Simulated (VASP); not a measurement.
# NiO2 (P-3m1) in VASP: a series of runs

One crystal, NiO2, is run at these levels: PBE; tasks: relaxation of cell and atoms.

Program: VASP 6.6.1. These are calculated values, not measurements. Logs are shortened: lines on timing, memory, paths and dates and some standing lists are left out, and cuts for length are marked.

## (1) The crystal as given

It takes space group P-3m1 (No. 164, trigonal). Conventional cell: a = 2.799 Å, b = 2.799 Å, c = 4.618 Å, α = 90.00°, β = 90.00°, γ = 120.00°. Ni (site symmetry -3m) has 6 O at 1.88 Å as nearest neighbours. Around O (site symmetry 3m) lie 3 Ni at 1.88 Å.

The cell comes from a database or a generator and needn't be the stable form of this composition.

## (2) Relaxation of cell and atoms, PBE, collinear spin, ferromagnetic start, target pressure 2 GPa, at which the enthalpy is minimised

Input file INCAR:

```
SYSTEM = NiO2
PREC     = Accurate       ! precision mode
ENCUT    = 600            ! plane-wave cutoff, eV
EDIFF    = 1E-6           ! SCF threshold, eV
ISMEAR   = -1             ! smearing method
SIGMA    = 0.05           ! smearing width, eV
LREAL    = .False.        ! projectors in reciprocal space
LASPH    = .True.         ! aspherical terms in the spheres
NELM     = 150            ! most SCF steps
ALGO     = Fast           ! electronic algorithm
ISIF     = 3              ! what is computed and relaxed
LWAVE    = .False.        ! write WAVECAR
LCHARG   = .False.        ! write CHGCAR
ISPIN    = 2              ! spin polarisation
MAGMOM   = 1 0 0          ! initial moments
LORBIT   = 11             ! projections on sites
LMAXMIX  = 4              ! l up to which the mixer works
GGA      = PE             ! functional
IBRION   = 2              ! ionic algorithm
NSW      = 60             ! ionic steps
EDIFFG   = -0.02          ! ionic threshold
PSTRESS  = 20
```

Input file KPOINTS:

```
Automatic mesh
0
Gamma
  8 8 5
  0 0 0
```

Input file POSCAR:

```
NiO2
1.0
    2.7987818650      0.0000000000      0.0000000000
   -1.3993909325      2.4238161948      0.0000000000
    0.0000000000      0.0000000000      4.6182730000
Ni O
1 2
Direct
    0.0000000000      0.0000000000      0.5000000000
    0.3333333333      0.6666666667      0.2939610000
    0.6666666667      0.3333333333      0.7060390000
```

Potentials or basis: VASP PAW PBE potentials, release 64 (Ni, O).

Run with:

```sh
$ cat potpaw_PBE.64/Ni/POTCAR potpaw_PBE.64/O/POTCAR > POTCAR
$ mpirun -np 1 vasp_std > vasp.out
```

OUTCAR:

```text
SYSTEM = NiO2
   PREC = Accurate
   ENCUT = 600
   EDIFF = 1E-6
   ISMEAR = -1
   LREAL = .False.
   LASPH = .True.
   NELM = 150
   ISIF = 3
   ISPIN = 2
   LORBIT = 11
   GGA = PE
   IBRION = 2
   NSW = 60
   EDIFFG = -0.02
   PSTRESS = 20

 ion  position               nearest neighbor table
   1  0.000  0.000  0.500-   2 1.88   3 1.88   3 1.88   2 1.88   3 1.88   2 1.88
   2  0.333  0.667  0.294-   1 1.88   1 1.88   1 1.88
   3  0.667  0.333  0.706-   1 1.88   1 1.88   1 1.88

  LATTYP: Found a hexagonal cell.
 ALAT       =     2.7987818650
 C/A-ratio  =     1.6501010878

  Lattice vectors:

 A1 = (   2.7987818650,   0.0000000000,   0.0000000000)
 A2 = (  -1.3993909325,   2.4238161948,   0.0000000000)
 A3 = (   0.0000000000,   0.0000000000,   4.6182730000)

Analysis of symmetry for initial positions (statically):
=====================================================================
 Subroutine PRICEL returns:
 Original cell was already a primitive cell.

 Routine SETGRP: Setting up the symmetry group for a
 hexagonal supercell.

 Subroutine GETGRP returns: Found 12 space group operations
 (whereof 12 operations were pure point group operations)
 out of a pool of 24 trial point group operations.

The static configuration has the point symmetry D_3d.

Analysis of symmetry for dynamics (positions and initial velocities):
=====================================================================
 Subroutine PRICEL returns:
 Original cell was already a primitive cell.

 Routine SETGRP: Setting up the symmetry group for a
 hexagonal supercell.

 Subroutine GETGRP returns: Found 12 space group operations
 (whereof 12 operations were pure point group operations)
 out of a pool of 24 trial point group operations.

The dynamic configuration has the point symmetry D_3d.

Analysis of structural, dynamic, and magnetic symmetry:
=====================================================================
 Subroutine PRICEL returns:
 Original cell was already a primitive cell.

 Routine SETGRP: Setting up the symmetry group for a
 hexagonal supercell.

 Subroutine GETGRP returns: Found 12 space group operations
 (whereof 12 operations were pure point group operations)
 out of a pool of 24 trial point group operations.

The overall configuration has the point symmetry D_3d.

 Subroutine INISYM returns: Found 12 space group operations
 (whereof 12 operations are pure point group operations),
 and found     1 'primitive' translations

----------------------------------------------------------------------------------------

                                     Primitive cell

  volume of cell :      31.3291

[... 119 lines left out ...]
   LEPSILON=     F    determine dielectric tensor
   LRPA    =     F    only Hartree local field effects (RPA)
 conjugate gradient relaxation of ions
 spin polarized calculation
 RMM-DIIS sequential band-by-band and
  energy-cutoff  :      600.00
  volume of cell :       31.33
 maximum number of plane-waves:      1075
 NGX is ok and might be reduce to    24
   NGX = 11   NGY = 11   NGZ = 19

--------------------------------------- Ionic step        1  -------------------------------------------

 number of electron      22.0000005 magnetization       0.0000459

 number of electron      22.0000005 magnetization      -0.0000036

 Free energy of the ion-electron system (eV)
  ---------------------------------------------------
  ext. energy  EPLUGINS =         0.00000000
  ---------------------------------------------------
  free energy    TOTEN  =       -17.45207935 eV

  energy without entropy =      -17.45207524  energy(sigma->0) =      -17.45207730

------------------------ aborting loop because EDIFF is reached ----------------------------------------

  FORCE on cell =-STRESS in cart. coord.  units (eV):
  Direction    XX          YY          ZZ          XY          YZ          ZX
  --------------------------------------------------------------------------------------
  -------------------------------------------------------------------------------------
  Total        0.8310347      0.8310347      0.3073554      0.0000000      0.0000000     -0.0000000
  in kB       42.4992648     42.4992648     15.7182082      0.0000000      0.0000000     -0.0000000
  external PRESSURE =      13.5722459 kB  Pullay stress =      20.0000000 kB
[... 104 lines left out ...]
  energy  without entropy=      -17.4569553266  energy(sigma->0) =      -17.45695779

  enthalpy is  TOTEN    =       -17.0629005603 eV   P V=        0.3940596897

[... ionic steps 4 to 25 ...]

--------------------------------------- Ionic step       26  -------------------------------------------

 number of electron      22.0000011 magnetization      -0.0000000

------------------------ aborting loop because EDIFF is reached ----------------------------------------
[... 77 lines left out ...]
 number of electron      22.0000011 magnetization      -0.0000000

 number of electron      22.0000011 magnetization       0.0000000

 Free energy of the ion-electron system (eV)
  ---------------------------------------------------
  ext. energy  EPLUGINS =         0.00000000
  ---------------------------------------------------
  free energy    TOTEN  =       -17.45122110 eV

  energy without entropy =      -17.45121405  energy(sigma->0) =      -17.45121758

 E-fermi :   3.3448     XC(G=0): -10.9154

 val. band max:        2.8725059936   @ k =   0.1250   0.0000   0.4000
 cond. band min:       3.8134262625   @ k =   0.2500   0.0000   0.4000
 fundamental gap:      0.9409202689
 Fermi energy:         3.3448392229

 spin component 1

 k-point     1 :       0.0000    0.0000    0.0000
  band No.  band energies     occupation
      1     -16.6521      1.00000
      2     -14.2001      1.00000
      3      -2.8549      1.00000
      4      -2.5366      1.00000
      5      -2.5366      1.00000
      6       0.7353      1.00000
[... 435 lines left out ...]
      5      -1.6269      1.00000
      6      -0.8961      1.00000
[... 8 lines left out ...]
     15      17.4341      0.00000
     16      17.6470      0.00000

 [... further k-points ...]

 spin component 2

 k-point     1 :       0.0000    0.0000    0.0000
  band No.  band energies     occupation
      1     -16.6521      1.00000
      2     -14.2001      1.00000
      3      -2.8549      1.00000
      4      -2.5366      1.00000
      5      -2.5366      1.00000
      6       0.7353      1.00000
[... 481 lines left out ...]
  energy  without entropy=      -17.4512140549  energy(sigma->0) =      -17.45121758

  enthalpy is  TOTEN    =       -17.0656309399 eV   P V=        0.3855901647

 reached required accuracy - stopping structural energy minimisation

 total charge

# of ion       s       p       d       tot
------------------------------------------
    1        0.500   0.786   8.196   9.482
    2        1.590   3.321   0.000   4.911
    3        1.590   3.321   0.000   4.911
--------------------------------------------------
tot          3.680   7.429   8.196  19.305

 magnetization (x)

# of ion       s       p       d       tot
------------------------------------------
    1        0.000   0.000  -0.000  -0.000
    2       -0.000   0.000   0.000   0.000
    3       -0.000   0.000   0.000   0.000
--------------------------------------------------
tot         -0.000   0.000  -0.000  -0.000
```

OSZICAR:

```text
N       E                     dE             d eps       ncg     rms          rms(c)
DAV:   1     0.165697349091E+03    0.16570E+03   -0.12665E+04  2584   0.177E+03
DAV:   2    -0.112881197987E+02   -0.17699E+03   -0.16767E+03  2904   0.354E+02
DAV:   3    -0.250358651993E+02   -0.13748E+02   -0.13627E+02  3032   0.114E+02
[... 239 lines left out ...]
DAV:   1    -0.174515338969E+02   -0.50698E-03   -0.13450E-02  3200   0.127E+00    0.145E-01
RMM:   2    -0.174517686706E+02   -0.23477E-03   -0.14467E-03  2560   0.471E-01    0.233E-01
RMM:   3    -0.174512610167E+02    0.50765E-03   -0.67597E-04  2560   0.330E-01    0.563E-02
RMM:   4    -0.174512222065E+02    0.38810E-04   -0.12275E-04  2560   0.965E-02    0.140E-02
RMM:   5    -0.174512213681E+02    0.83844E-06   -0.16655E-05  2558   0.562E-02    0.113E-02
RMM:   6    -0.174512211046E+02    0.26349E-06   -0.26835E-06  1772   0.187E-02
  28 F= -.17065631E+02 E0= -.17065627E+02  d E =-.712244E-04  mag=    -0.0000
```

CONTCAR:

```text
NiO2
   1.00000000000000
     2.8155071859698975    0.0000000000000000   -0.0000000000000000
    -1.4077535929849487    2.4383007476628302    0.0000000000000000
    -0.0000000000000000   -0.0000000000000000    4.4994830748162054
  Ni              O
     1     2
Direct
     0.0000000000000000    0.0000000000000000    0.5000000000000000
     0.3333333332999970    0.6666666667000030    0.2901423840977584
     0.6666666667000030    0.3333333332999970    0.7098576159022414

  0.00000000E+00  0.00000000E+00  0.00000000E+00
  0.00000000E+00  0.00000000E+00  0.00000000E+00
  0.00000000E+00  0.00000000E+00  0.00000000E+00
```

Run time: 12 min. Hardware: 1 thread of AMD EPYC 7R43 (Zen 3), shared host; peak memory 0.17 GiB.

What came out:

* Free energy: -17.4512 eV
* Relaxed volume: 10.30 Å³/atom
* Relaxed cell: a = 2.816 Å, b = 2.816 Å, c = 4.499 Å, α = 90.00°, β = 90.00°, γ = 120.00°
* Space group after relaxing (to 0.05 Å): P-3m1 (No. 164)
* Energy change on relaxing (the enthalpy is what falls): +0.3 meV/atom
* Ionic steps: 28
* Pressure after relaxing: 2.0 GPa
* Band gap on the k mesh: 0.94 eV, indirect (least direct gap 1.15 eV)
* Net moment: 0.00 μB per cell
* Valence electrons inside the program's atomic spheres: Ni 9.48; O 4.91

Step by step:
```
step  energy change (eV)  largest force (eV/Å)  pressure (GPa)  volume (Å³)
   1              0.0000                0.0262            3.36        31.33
   2             -0.0061                0.1297            0.52        31.73
   3             -0.0049                0.0682            1.53        31.57
   4             -0.0053                0.0216            1.68        31.52
   5             -0.0051                0.0524            1.92        31.51
   6             -0.0052                0.0430            1.95        31.51
   7             -0.0051                0.0371            1.69        31.49
   8             -0.0046                0.0012            1.17        31.42
   9             -0.0043                0.0063            1.01        31.40
  10             -0.0042                0.0089            0.85        31.39
  11             -0.0039                0.0091            0.97        31.36
  12             -0.0033                0.0062            0.91        31.30
  13             -0.0021                0.0008            1.16        31.18
  14              0.0006                0.0100            1.35        30.94
  15              0.0072                0.0330            1.87        30.46
  16              0.0018                0.0158            1.54        30.84
  17              0.0014                0.0157            1.61        30.87
  18              0.0010                0.0142            1.60        30.91
  19              0.0008                0.0122            1.48        30.92
  20              0.0009                0.0177            1.58        30.91
  21              0.0013                0.0461            2.10        30.86
  22              0.0012                0.0446            2.20        30.86
  23              0.0010                0.0340            1.86        30.89
  24              0.0012                0.0367            2.03        30.87
  25              0.0012                0.0394            1.82        30.87
  26              0.0012                0.0428            2.24        30.86
  27              0.0011                0.0230            2.29        30.87
  28              0.0009                0.0005            2.01        30.89
```

Final structure:
```xyz
3
Lattice="2.8155 0.0000 0.0000 -1.4078 2.4383 0.0000 0.0000 0.0000 4.4995" Properties=species:S:1:pos:R:3 pbc="T T T"
Ni    0.0000    0.0000    2.2497
O     0.0000    1.6255    1.3055
O     1.4078    0.8128    3.1940
```

Levels at points of the mesh, in eV from the valence-band top:
Spin up:
| k point | band 9 | band 10 | band 11 | band 12 | band 13 | band 14 |
| --- | --- | --- | --- | --- | --- | --- |
| (0.00, 0.00, 0.00) | -1.03 | -0.58 | -0.45 | 2.15 | 2.15 | 7.76 |
| (0.50, 0.00, 0.00) | -1.79 | -1.67 | -1.05 | 1.51 | 2.13 | 12.60 |
Spin down:
```tsv
k point	band 7	band 8	band 9	band 10	band 11	band 12	band 13	band 14	band 15	band 16
(0.00, 0.00, 0.00)	-2.14	-1.03	-1.03	-0.58	-0.45	2.15	2.15	7.76	11.14	15.46
(0.50, 0.00, 0.00)	-2.74	-2.15	-1.79	-1.67	-1.05	1.51	2.13	12.60	13.27	14.36
```

Caveat: the cell is relaxed towards a set pressure, so the enthalpy falls and the energy may rise; an odd mesh through Γ misses points on the zone boundary, where band edges often lie.

(Part 1 of 2 ends here.)
